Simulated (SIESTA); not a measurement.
Crystal: TlI.

```
Tl I
1.0
     4.19800    0.00000    0.00000
     0.00000    4.19800    0.00000
     0.00000    0.00000    4.19800
Tl I
1 1
Direct
  0.00000 0.00000 0.00000
  0.50000 0.50000 0.50000
```

Base run:

| Property | Result |
| --- | --- |
| Program | SIESTA 5.4.2 |
| Functional | PBEsol |
| Potentials or basis | PseudoDojo 0.4 standard (PBEsol files) |
| Basis | DZP (energy shift 0.003 Ry; two zetas on semicore shells) |
| Grid cutoff | 500 Ry |
| Energy shift | 0.003 Ry |
| k mesh | 6 × 6 × 6 |
| Occupations | fermi-dirac, width 0.05 eV |
| Spin | no spin polarisation |

Its results: band gap on the k mesh 1.52 eV, indirect (least direct gap 1.94 eV); pressure -0.8 GPa.

Task: The run is repeated on the same cell with these changes: functional from PBEsol to LDA; potentials or basis from PseudoDojo 0.4 standard (PBEsol files) to PseudoDojo 0.4 standard (LDA files). What comes out?

Result: Band gap on the k mesh 1.47 eV, indirect (least direct gap 1.89 eV); pressure -2.1 GPa.

Caveats: spin-orbit coupling is left out, which as a rule narrows the gap of such compounds by several tenths of an eV; the basis of atomic orbitals isn't converged, which shifts pressures, moduli and gaps.

Wall time of the runs with 2 atoms in the input: LDA band structure, 32 s; PBEsol band structure, 34 s. They ran on one thread of Arm Neoverse V1. Launch command of the longer: `siesta TlI.fdf > TlI.out 2>&1`. This isn't a like-for-like benchmark. The hosts were shared with other jobs, which can slow a run.
